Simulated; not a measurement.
What a change of settings does to a run on CdAg

Structure from Materials Project entry mp-2642 (possibly hypothetical), not relaxed further. The listed cell was then made from it by scaling, straining or moving an atom.

First run: DFT, PBE, PAW with the program's default frozen-core files, scalar-relativistic.

Command: `dft run input.yaml --threads 1 --pin off --max-ram 2048MiB --backend cpu --events-out ev --progress --plain --runs-dir out` The run took 6.2 s on 1 thread of Arm Neoverse N1, on a shared host, peak memory 0.38 GiB.

```yaml
crystal:
  lattice:
    - [3.3968362503, 0.0, 0.0]
    - [0.0, 3.3968362503, 0.0]
    - [0.0, 0.0, 3.3968362503]
  atoms:
    - { symbol: Cd, position: [0.5, 0.5, 0.5] }
    - { symbol: Ag, position: [0.0, 0.0, 0.0] }
kpoints:
  mp_grid: { grid: [11, 11, 11] }
scf:
  occupations: { method: fermi_dirac, width: 0.05 }
hamiltonian:
  xc: pbe
  pseudopotentials: { kind: paw }
output:
  forces: true
  stress: true
  eigenvalues: true
  efg: { contact_densities: true }
```

Result: converged; pressure -0.74 GPa; 6 SCF iterations.

A second run of a changed input logged this at its end:

```
Error: YAML parse error: error: line 13 column 3: unknown field `mixing_beta`, expected one of max_iter, algorithm, n_extra_bands, self_checks, convergence, lower_state_search, omitted_lower_state_checks, lower_solution_reach, mixing, occupations, eigensolver, initial_density, exx
  --> <input>:13:3
   |
11 | scf:
12 |   occupations: { method: fermi_dirac, width: 0.05 }
13 |   mixing_beta: 0.3
   |   ^ unknown field `mixing_beta`, expected one of max_iter, algorithm, n_extra_bands, self_checks, convergence, lower_state_search, omitted_lower_state_checks, lower_solution_reach, mixing, occupations, eigensolver, initial_density, exx
14 |   max_iter: 75
15 | hamiltonian:
   |
```

Question: What was wrong with the input?

Answer: A keyword of another program, by this change (others could give a like log):
```diff
@@ -11,4 +11,6 @@
 scf:
   occupations: { method: fermi_dirac, width: 0.05 }
+  mixing_beta: 0.3
+  max_iter: 75
 hamiltonian:
   xc: pbe
```
